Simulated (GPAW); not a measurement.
Crystal: Ga.

```
Ga
1.0
     3.81696   -2.32663    0.00000
     3.81696    2.32663    0.00000
     0.00000    0.00000    4.48825
Ga
4
Direct
  0.66555 0.00969 0.25000
  0.00969 0.66555 0.75000
  0.33445 0.99031 0.75000
  0.99031 0.33445 0.25000
```

This isn't the form of Ga at room conditions, which is orthorhombic.

- Program: GPAW 26.7.0
- Task: relaxation of cell and atoms
- Functional: PBEsol
- Dispersion: D4
- Potentials or basis: PAW data sets generated in the run's folder for this functional
- Cutoff: 600 eV
- Basis: pw
- k mesh: 6 × 6 × 5
- Occupations: fermi-dirac, width 0.05 eV
- Spin: no spin polarisation

At the start: pressure -1.4 GPa; volume 19.93 Å³/atom.

Q: Where does the relaxation end?

A: Over 16 steps the energy falls by 7.1 meV/atom and the volume is 19.26 Å³/atom (-3.4 %); space group Cmcm (No. 63, to 0.05 Å).

The path:
| step | energy change (eV) | largest force (eV/Å) | pressure (GPa) | volume (Å³) |
| --- | --- | --- | --- | --- |
| 1 | 0.0000 | 0.0403 | -1.40 | 79.72 |
| 2 | -0.0016 | 0.0409 | -1.30 | 79.57 |
| 3 | -0.0144 | 0.0718 | 0.48 | 77.20 |
| 4 | -0.0150 | 0.0635 | 0.39 | 77.30 |
| 5 | -0.0190 | 0.0606 | -0.02 | 77.66 |
| 6 | -0.0216 | 0.1035 | -0.07 | 77.60 |
| 7 | -0.0247 | 0.1229 | 0.04 | 77.29 |
| 8 | -0.0263 | 0.0870 | 0.13 | 77.07 |
| 9 | -0.0273 | 0.0194 | 0.13 | 77.03 |
| 10 | -0.0275 | 0.0145 | 0.03 | 77.14 |
| 11 | -0.0276 | 0.0176 | -0.05 | 77.23 |
| 12 | -0.0277 | 0.0179 | -0.12 | 77.29 |
| 13 | -0.0279 | 0.0147 | -0.19 | 77.34 |
| 14 | -0.0282 | 0.0075 | -0.19 | 77.28 |
| 15 | -0.0284 | 0.0038 | -0.09 | 77.14 |
| 16 | -0.0285 | 0.0047 | -0.01 | 77.05 |

Final structure:
```
Ga
1.0
     3.84859   -2.23794    0.00000
     3.84859    2.23794    0.00000
     0.00000    0.00000    4.47269
Ga
4
Direct
  0.65632 0.02500 0.25000
  0.02500 0.65632 0.75000
  0.34368 0.97500 0.75000
  0.97500 0.34368 0.25000
```

Caveat: the real-space grid changes only in steps as the cell moves; pairwise dispersion overbinds metals, which lowers pressure and volume.

Timing: the PBEsol+D4 cell relaxation behind this (4 atoms in its input) took 9.1 min (wall time) on one thread of Arm Neoverse V1. The host was shared with other jobs.
